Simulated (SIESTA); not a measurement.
# VBiO4 (I4_1/a) in SIESTA: settings compared

Aim: see how the results for VBiO4 move with the level of theory and the settings. Levels: PBE, PBEsol. Tasks: single point.

Program: SIESTA 5.4.2. These are calculated values, not measurements. Logs are shortened: lines on timing, memory, paths and dates and some standing lists are left out, and cuts for length are marked.

## Step 1: The crystal as given

It takes space group I4_1/a (No. 88, tetragonal). The conventional cell has a = 5.122 Å, b = 5.122 Å, c = 11.592 Å, α = 90.00°, β = 90.00°, γ = 90.00°. Bi (site symmetry -4) is surrounded by 8 O at 2.42 to 2.47 Å. V (site symmetry -4) is surrounded by 4 O at 1.73 Å. O (site symmetry 1) is surrounded by 1 V at 1.73 Å.

Measurements of this composition are mostly on another form, of space group No. 15.

## Step 2: Single point, PBE, collinear spin, ferromagnetic start

Contents of VBiO4.fdf:

```
SystemName                      VBiO4
SystemLabel                     VBiO4
NumberOfSpecies                 3
NumberOfAtoms                   12
%block ChemicalSpeciesLabel
  1  83 Bi
  2  23 V
  3   8 O
%endblock ChemicalSpeciesLabel

LatticeConstant                 1.0 Ang
%block LatticeVectors
    -2.5610529200     2.5610529200     5.7960647000
     2.5610529200    -2.5610529200     5.7960647000
     2.5610529200     2.5610529200    -5.7960647000
%endblock LatticeVectors
AtomicCoordinatesFormat         Fractional
%block AtomicCoordinatesAndAtomicSpecies
     0.7500000000     0.2500000000     0.5000000000  1  Bi
     0.0000000000     0.0000000000     0.0000000000  1  Bi
     0.2500000000     0.7500000000     0.5000000000  2  V
     0.5000000000     0.5000000000     0.0000000000  2  V
     0.4380972400     0.3291035000     0.6089483300  3  O
     0.5791489100     0.6880972400     0.6089937400  3  O
     0.7201551700     0.8291489100     0.3910516700  3  O
     0.0791035000     0.9701551700     0.3910062600  3  O
     0.6708965000     0.2798448300     0.1089937400  3  O
     0.0298448300     0.4208510900     0.1089483300  3  O
     0.3119027600     0.9208965000     0.8910516700  3  O
     0.1708510900     0.5619027600     0.8910062600  3  O
%endblock AtomicCoordinatesAndAtomicSpecies

%block kgrid.MonkhorstPack
    7   0   0  0.0
    0   7   0  0.0
    0   0   7  0.0
%endblock kgrid.MonkhorstPack
XC.Functional                   GGA
XC.Authors                      PBE
PAO.BasisSize                   DZP
PAO.EnergyShift                 0.003 Ry
Mesh.Cutoff                     800 Ry
Spin                            polarized
%block DM.InitSpin
    1   0.000
    2   0.000
    3   2.000
    4   2.000
    5   0.000
    6   0.000
    7   0.000
    8   0.000
    9   0.000
   10   0.000
   11   0.000
   12   0.000
%endblock DM.InitSpin
OccupationFunction              FD
ElectronicTemperature           0.05 eV
MaxSCFIterations                200
SCF.MustConverge                false
SCF.Mixer.Method                Pulay
SCF.Mixer.Weight                0.1
SCF.Mixer.History               10
SCF.DM.Tolerance                5.0e-05
SCF.H.Tolerance                 1.0e-03 eV
WriteForces                     true
Charge.Mulliken                 end
%block PAO.Basis
  Bi 4
  n=6 0 2
    5.784 0.000
  n=6 1 2
    8.130 0.000
  n=5 2 2
    3.882 0.000
  n=6 2 1
    8.130
  V 5
  n=3 0 2
    2.991 0.000
  n=4 0 2
    8.463 0.000
  n=3 1 2
    3.380 0.000
  n=4 1 1
    8.463
  n=3 2 2
    5.772 0.000
%endblock PAO.Basis
```

Potentials or basis: PseudoDojo 0.4 standard (PBE files), DZP (energy shift 0.003 Ry; two zetas on semicore shells).

Started as:

```
siesta VBiO4.fdf > VBiO4.out 2>&1
```

VBiO4.out:

```text
Version         : 5.4.2

[... 6 lines left out ...]
 NOTE: Please see the manual for full details and compatibility measures.

reinit: Reading from file VBiO4.fdf

reinit: -----------------------------------------------------------------------
reinit: System Name: VBiO4
reinit: -----------------------------------------------------------------------
reinit: System Label: VBiO4
reinit: -----------------------------------------------------------------------

NOTE on units for spin output:
{S} is the spin magnetic moment, in units of the Bohr magneton,
assuming a g-factor for the electron spin of exactly 2.
The spin magnetic moment is then numerically equal to the charge inbalance,
in units of electrons, between the spin-up and -down channels.

initatom: Reading input for the pseudopotentials and atomic orbitals ----------
Species number:   1 Atomic number:   83 Label: Bi
Species number:   2 Atomic number:   23 Label: V
Species number:   3 Atomic number:    8 Label: O

Ground state valence configuration (from tables):   6s02  6p03  6d00  5f00
Ground state valence configuration (from tables):   4s02  4p00  3d03  4f00
Ground state valence configuration (from tables):   2s02  2p04  3d00  4f00

---- Processing specs for species: Bi
Reading pseudopotential information in PSML from:
  Bi.psml
PSML file version: 1.1
Using libxc ids:  101 130
GGA--PBE XC_GGA_X_PBE--XC_GGA_C_PBE pb
Semicore shell(s) with 10 electrons included in the valence for Bi

---- Processing specs for species: V
Reading pseudopotential information in PSML from:
  V.psml
PSML file version: 1.1
Using libxc ids:  101 130
GGA--PBE XC_GGA_X_PBE--XC_GGA_C_PBE pb
Semicore shell(s) with  8 electrons included in the valence for V

---- Processing specs for species: O
Reading pseudopotential information in PSML from:
  O.psml
PSML file version: 1.1
Using libxc ids:  101 130
GGA--PBE XC_GGA_X_PBE--XC_GGA_C_PBE pb

---- Pseudopotential check for Bi

Pseudized shells:
6s( 2.00) rc: 2.40
6p( 3.00) rc: 2.50
5d(10.00) rc: 2.10
Valence configuration for ps generation: 5d:6s:6p: Total charge:  15.000000
Semicore shell(s): 5d

---- Pseudopotential check for V

Pseudized shells:
3s( 2.00) rc: 1.30
3p( 6.00) rc: 1.30
3d( 3.00) rc: 1.65
Valence configuration for ps generation: 3s:3p:3d:4s: Total charge:  13.000000
Semicore shell(s): 3s 3p

---- Pseudopotential check for O

Pseudized shells:
2s( 2.00) rc: 1.35
2p( 4.00) rc: 1.45
3d( 0.00) rc: 1.25
Valence configuration for ps generation: 2s:2p: Total charge:   6.000000
For Bi, standard SIESTA heuristics set lmxkb to 3
 (one more than the basis l, including polarization orbitals).
Use PS.lmax or PS.KBprojectors blocks to override.
For V, standard SIESTA heuristics set lmxkb to 3
[... 902 lines left out ...]
   2  6.799   0.987   0.014   0.082   0.180   0.082   0.114   0.042   0.114
              0.971   0.970   0.972   0.970   0.970   0.031   0.031   0.031

              0.031   0.031   0.026   0.031   0.050   0.031   0.035

Species: V
Atom  Qatom  Qorb
               3s      3s      4s      4s      3py     3pz     3px     3py
               3pz     3px     4py     4pz     4px     3dxy    3dyz    3dz2
               3dxz    3dx2-y2 3dxy    3dyz    3dz2    3dxz    3dx2-y2
   3  5.757   0.956   0.029   0.016   0.108   0.960   0.961   0.960   0.040
              0.040   0.040   0.059   0.057   0.059   0.209   0.215   0.203

              0.215   0.219   0.088   0.093   0.061   0.093   0.076
   4  5.757   0.956   0.029   0.016   0.108   0.960   0.961   0.960   0.040
              0.040   0.040   0.059   0.057   0.059   0.209   0.215   0.203

              0.215   0.219   0.088   0.093   0.061   0.093   0.076

Species: O
Atom  Qatom  Qorb
               2s      2s      2py     2pz     2px     2py     2pz     2px
               3Pdxy   3Pdyz   3Pdz2   3Pdxz   3Pdx2-y2
   5  3.361   0.998  -0.054   0.933   0.920   0.862  -0.120  -0.117  -0.076
              0.003   0.003   0.003   0.003   0.003
   6  3.361   0.998  -0.054   0.862   0.920   0.933  -0.076  -0.117  -0.120
              0.003   0.003   0.003   0.003   0.003
   7  3.361   0.998  -0.054   0.933   0.920   0.862  -0.120  -0.117  -0.076
              0.003   0.003   0.003   0.003   0.003
   8  3.361   0.998  -0.054   0.862   0.920   0.933  -0.076  -0.117  -0.120
              0.003   0.003   0.003   0.003   0.003
   9  3.361   0.998  -0.054   0.862   0.920   0.933  -0.076  -0.117  -0.120
              0.003   0.003   0.003   0.003   0.003
  10  3.361   0.998  -0.054   0.933   0.920   0.862  -0.120  -0.117  -0.076
              0.003   0.003   0.003   0.003   0.003
  11  3.361   0.998  -0.054   0.933   0.920   0.862  -0.120  -0.117  -0.076
              0.003   0.003   0.003   0.003   0.003
  12  3.361   0.998  -0.054   0.862   0.920   0.933  -0.076  -0.117  -0.120
              0.003   0.003   0.003   0.003   0.003

mulliken: Qtot =       52.000

mulliken: Spin DOWN

Species: Bi
Atom  Qatom  Qorb
               6s      6s      6py     6pz     6px     6py     6pz     6px
               5dxy    5dyz    5dz2    5dxz    5dx2-y2 5dxy    5dyz    5dz2
               5dxz    5dx2-y2 6dxy    6dyz    6dz2    6dxz    6dx2-y2
   1  6.799   0.987   0.014   0.082   0.180   0.082   0.114   0.042   0.114
              0.971   0.970   0.972   0.970   0.970   0.031   0.031   0.031

              0.031   0.031   0.026   0.031   0.050   0.031   0.035
   2  6.799   0.987   0.014   0.082   0.180   0.082   0.114   0.042   0.114
              0.971   0.970   0.972   0.970   0.970   0.031   0.031   0.031

              0.031   0.031   0.026   0.031   0.050   0.031   0.035

Species: V
Atom  Qatom  Qorb
               3s      3s      4s      4s      3py     3pz     3px     3py
               3pz     3px     4py     4pz     4px     3dxy    3dyz    3dz2
               3dxz    3dx2-y2 3dxy    3dyz    3dz2    3dxz    3dx2-y2
   3  5.757   0.956   0.029   0.016   0.108   0.960   0.961   0.960   0.040
              0.040   0.040   0.059   0.057   0.059   0.209   0.215   0.203

              0.215   0.219   0.088   0.093   0.061   0.093   0.076
   4  5.757   0.956   0.029   0.016   0.108   0.960   0.961   0.960   0.040
              0.040   0.040   0.059   0.057   0.059   0.209   0.215   0.203

              0.215   0.219   0.088   0.093   0.061   0.093   0.076

Species: O
Atom  Qatom  Qorb
               2s      2s      2py     2pz     2px     2py     2pz     2px
               3Pdxy   3Pdyz   3Pdz2   3Pdxz   3Pdx2-y2
   5  3.361   0.998  -0.054   0.933   0.920   0.862  -0.120  -0.117  -0.076
              0.003   0.003   0.003   0.003   0.003
   6  3.361   0.998  -0.054   0.862   0.920   0.933  -0.076  -0.117  -0.120
              0.003   0.003   0.003   0.003   0.003
   7  3.361   0.998  -0.054   0.933   0.920   0.862  -0.120  -0.117  -0.076
              0.003   0.003   0.003   0.003   0.003
   8  3.361   0.998  -0.054   0.862   0.920   0.933  -0.076  -0.117  -0.120
              0.003   0.003   0.003   0.003   0.003
   9  3.361   0.998  -0.054   0.862   0.920   0.933  -0.076  -0.117  -0.120
              0.003   0.003   0.003   0.003   0.003
  10  3.361   0.998  -0.054   0.933   0.920   0.862  -0.120  -0.117  -0.076
              0.003   0.003   0.003   0.003   0.003
  11  3.361   0.998  -0.054   0.933   0.920   0.862  -0.120  -0.117  -0.076
              0.003   0.003   0.003   0.003   0.003
  12  3.361   0.998  -0.054   0.862   0.920   0.933  -0.076  -0.117  -0.120
              0.003   0.003   0.003   0.003   0.003

mulliken: Qtot =       52.000

Mulliken Atomic Populations:
Atom #   charge [q] valence [e]      Sz [e]  Species
     1     1.402967   13.597033    0.000009  Bi
     2     1.402967   13.597033    0.000009  Bi
     3     1.486625   11.513375   -0.000015  V
     4     1.486625   11.513375   -0.000015  V
     5    -0.722396    6.722396    0.000001  O
     6    -0.722387    6.722387    0.000001  O
     7    -0.722402    6.722402    0.000001  O
     8    -0.722406    6.722406    0.000001  O
     9    -0.722406    6.722406    0.000001  O
    10    -0.722402    6.722402    0.000001  O
    11    -0.722396    6.722396    0.000001  O
    12    -0.722387    6.722387    0.000001  O
 Total    -0.000000               -0.000000

Job completed
```

It took 9.7 min on 1 thread of Intel Xeon Platinum 8488C (Sapphire Rapids), shared host; peak memory 0.81 GiB.

Results:

- Free energy: -12084.8151 eV
- Pressure: 7.1 GPa
- Largest force: 0.136 eV/Å
- Band gap on the k mesh: 2.13 eV, indirect (least direct gap 2.14 eV)
- Net moment: 0.00 μB per cell

Forces in eV/Å, atoms in the order of the input:
```
Bi   0.000  0.000  0.000
Bi   0.000  0.000  0.000
V    0.000 -0.001  0.000
V    0.000  0.001  0.000
O   -0.022 -0.003  0.133
O   -0.003  0.022  0.133
O    0.022  0.003  0.134
O    0.003 -0.022  0.134
O   -0.003  0.022 -0.134
O   -0.022 -0.003 -0.134
O    0.022  0.003 -0.133
O    0.003 -0.022 -0.133
```

Levels at points of the mesh, in eV from the valence-band top:
Spin up:
| k point | band 49 | band 50 | band 51 | band 52 | band 53 | band 54 | band 55 | band 56 |
| --- | --- | --- | --- | --- | --- | --- | --- | --- |
| (0.00, 0.00, 0.00) | -0.97 | -0.67 | -0.67 | -0.46 | 2.33 | 2.80 | 3.10 | 3.35 |
Spin down:
```
           k point  band 49  band 50  band 51  band 52  band 53  band 54  band 55  band 56
(0.00, 0.00, 0.00)    -0.97    -0.67    -0.67    -0.46     2.33     2.80     3.10     3.35
```

Caveat: spin-orbit coupling is left out, which as a rule narrows the gap of such compounds by several tenths of an eV; an odd mesh through Γ misses points on the zone boundary, where band edges often lie; the basis of atomic orbitals isn't converged, which shifts pressures, moduli and gaps.

[end of part 1 of 2]
